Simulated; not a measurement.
## BePd under changes of volume

One of the cells (11.130 Å³/atom); the others are scaled copies at fixed shape and fractional positions:

```
CELL_PARAMETERS angstrom
2.81300 0.00000 0.00000
0.00000 2.81300 0.00000
0.00000 0.00000 2.81300
ATOMIC_POSITIONS crystal
Pd 0.50000 0.50000 0.50000
Be 0.00000 0.00000 0.00000
```

- Program: an electronic-structure code
- Functional: PBE
- Potentials or basis: built-in PAW
- Cutoff: 420 eV (not typed: the program's choice for these potentials)
- k mesh: 9 × 9 × 9
- Occupations: fermi-dirac, width 0.05 eV
- Spin: no spin polarisation

```tsv
volume (Å³/atom)	energy over the lowest point (meV/atom)	pressure (GPa)
10.462	?	?
10.684	21.01	11.4
10.907	8.36	6.9
11.130	1.55	3.0
11.352	0.00	-0.6
11.575	3.16	-3.8
11.797	10.55	-6.7
```

Problem. What does the run at 10.462 Å³/atom give?

Solution. Energy over the lowest point 40.22 meV/atom; pressure 16.3 GPa.

Worked out: A Birch-Murnaghan fit of order 3 (a polynomial in V^(-2/3)) to the other rows has its minimum at 11.31 Å³/atom with B0 = V·E''(V) = 176 GPa and B' = 4.3. It gives 40.06 meV/atom at 10.462 Å³/atom, against the run's 40.22, and -dE/dV = 16.2 GPa, against 16.3.

Energies are extrapolated to zero smearing.

Run times: 7 timed runs behind this (PBE single point; inputs of 2 atoms) took 0.68 to 0.96 s of wall time each (median 0.74 s), on 2 threads of Arm Neoverse V1. Launch command: `dft run input.yaml --threads 2 --pin off --max-ram 5120MiB --backend cpu --events-out ev --progress --plain --runs-dir out`. The hosts were shared, and the program was a development build.
